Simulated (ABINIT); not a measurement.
Write the native input for ABINIT 10.8.3 (patched build) that does the following.

| Property | Result |
| --- | --- |
| Task | equation of state |
| Functional | PBE |
| Potentials or basis | PseudoDojo NC SR PBE v0.5 standard |
| Cutoff | 1143 eV |
| k mesh | 8 × 8 × 8 |
| Occupations | fermi-dirac, width 0.05 eV |
| Spin | no spin polarisation |

The system is TiPt.

```xyz
2
Lattice="3.1920 0.0000 0.0000 0.0000 3.1920 0.0000 0.0000 0.0000 3.1920" Properties=species:S:1:pos:R:3 pbc="T T T"
Pt    0.0000    0.0000    0.0000
Ti    1.5960    1.5960    1.5960
```

These files were run (other wordings do the same):

run.abi

```
ndtset 7
getwfk -1
scalecart1 3*0.9795861087
scalecart2 3*0.9864848297
scalecart3 3*0.9932883884
scalecart4 3*1.0000000000
scalecart5 3*1.0066227096
scalecart6 3*1.0131594038
scalecart7 3*1.0196128224

pp_dirpath "./"
pseudos "Pt.upf, Ti.upf"

acell 3.192 3.192 3.192 Angstrom
rprim
     1.0000000000     0.0000000000     0.0000000000
     0.0000000000     1.0000000000     0.0000000000
     0.0000000000     0.0000000000     1.0000000000
ntypat 2
znucl 78 22
natom 2
typat 1 2
xred
     0.0000000000     0.0000000000     0.0000000000
     0.5000000000     0.5000000000     0.5000000000

ecut 1142.878222 eV

kptopt 1
ngkpt 8 8 8
nshiftk 1
shiftk 0.0 0.0 0.0

ixc 11

nband 19
occopt 3
tsmear 0.05 eV

nstep 100
tolvrs 1.0e-10

iomode 3
prtwf 1
prtden 0
prteig 0
prtebands 0
enunit 2
```

Potentials or basis: PseudoDojo NC SR PBE v0.5 standard.

The run is started by

```sh
$ abinit run.abi > log 2>&1
```

It gave:

The equilibrium volume is 16.07 Å³/atom. The bulk modulus is 183 GPa and the pressure derivative of the bulk modulus is 4.6.

Caveat: pressures at fixed basis lie under the slope of the energies.

Wall time 9.5 min on 1 thread of Arm Neoverse V1 (shared host), peak memory 0.13 GiB.
